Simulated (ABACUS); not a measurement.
**YN in ABACUS: the effect of functional**

The system is YN.

```
CELL_PARAMETERS angstrom
-2.69993 0.00000 2.69993
0.00000 2.69993 2.69993
-2.69993 2.69993 0.00000
ATOMIC_POSITIONS crystal
Y 0.00000 0.00000 0.00000
N 0.75000 0.75000 0.75000
```

The cell comes from a database or a generator and needn't be the stable form of this composition.

The cell isn't the ideal one: volume scaled by 1.06.

Alike in all runs:

- Program: ABACUS 3.10.1
- Task: equation of state
- Potentials or basis: SG15 ONCV 1.2 PBE
- Cutoff: 1143 eV
- Density cutoff: 4572 eV
- Basis: plane waves
- k mesh: 6 × 6 × 6
- Occupations: fermi-dirac, width 0.05 eV
- Spin: no spin polarisation

Q: One run gave: gap on the mesh 1.73 eV; pressure -10.9 GPa. Which functional did it use?
A. r2SCAN
B. PBEsol
C. LDA
D. SCAN

A: C.

| functional | gap on the mesh (eV) | pressure (GPa) |
| --- | --- | --- |
| LDA | 1.73 | -10.9 |
| PBEsol | 1.78 | -9.3 |
| r2SCAN | 2.24 | -7.7 |
| SCAN | 2.19 | -7.8 |

Caveats: the potentials were made for another functional, which shifts forces and pressure.

A k mesh can miss the band edges.

Wall time of the runs with 2 atoms in the input: LDA equation of state, 3.5 s; PBEsol equation of state, 3.6 s; SCAN equation of state, 13 s; r2SCAN equation of state, 14 s. They ran on 4 MPI ranks of Intel Xeon Platinum 8488C (Sapphire Rapids). The times give a sense of scale, and aren't a controlled comparison. The hosts were shared, so the times are rough.
